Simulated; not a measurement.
# Equilibrium volume of LiPt by functional

```
Li Pt
1.0
     2.74628    0.00000    0.00000
    -1.37314    2.37835    0.00000
     0.00000    0.00000    4.17047
Li Pt
1 1
Cartesian
  0.0000 0.0000 2.0852
  1.3731 0.7928 0.0000
```

Conventional cell: a = 2.746 Å, b = 2.746 Å, c = 4.170 Å, α = 90.00°, β = 90.00°, γ = 120.00°. Li (atom 1) has 6 Pt at 2.62 Å and 6 Li at 2.75 Å as nearest neighbours. Around Pt (atom 2) lie 6 Li at 2.62 Å and 6 Pt at 2.75 Å.

The cell is the one relaxed in the Materials Project (mp-11807), not relaxed further here; entries there can be hypothetical.

Spin polarisation is left out, and whether a magnetic state lies lower isn't shown here.

No spin–orbit coupling, which matters for the heavy atoms here.

All-electron LAPW, scalar-relativistic.

The runs use a Γ-centred 14×14×8 k mesh, Fermi–Dirac smearing of 0.03 eV, basis error target 0.5 meV/atom, no spin polarisation.

With PBE, a Birch–Murnaghan fit over five volumes gives V0 = 13.88 Å³/atom, B0 = 123.3 GPa and B0′ = 5.03. At the listed cell (13.62 Å³/atom) the functionals give these pressures:

```tsv
functional	P (GPa)
PBE	2.46
LDA	-6.26
PBEsol	-2.51
r²SCAN	-0.65
```

(1) Taking the stiffness at this cell, B = B0 + B0′P = 135.7 GPa, to hold for all functionals, estimate each one's zero-pressure volume for this shape.

(2) A second PBEsol run at V/V(cell) = 0.96 gives 3.21 GPa. Use both PBEsol points to improve its estimate.

Results:

(1) Murnaghan's form from the cell, V0 = V (1 − B0′P/B)^(−1/B0′), gives LDA 13.07, PBEsol 13.38, r²SCAN 13.56 Å³/atom, against 13.88 for PBE; in length, LDA -2.0 %, PBEsol -1.2 %, r²SCAN -0.8 % from PBE. Each functional's own stiffness differs, by 20 to 30 % at times, and the shifts of volume are uncertain by as much.

(2) The mean modulus over that step is −ΔP/Δln V = 140 GPa. A Murnaghan curve with the same B0′ through both points has B0 = 139 GPa and V0 = 13.36 Å³/atom, which confirms the first estimate of 13.38.

Time and hardware: 9 timed runs behind this (inputs of 2 atoms) took 27 to 66 s of wall time each (median 39 s), on one thread of Arm Neoverse V1 or Intel Xeon 6975P-C (Granite Rapids). Launch command: `dft run input.yaml --threads 1 --pin off --max-ram 2048MiB --backend cpu --events-out ev --progress --plain --runs-dir out`. The hosts were shared, so the times are rough. The program was a development build.
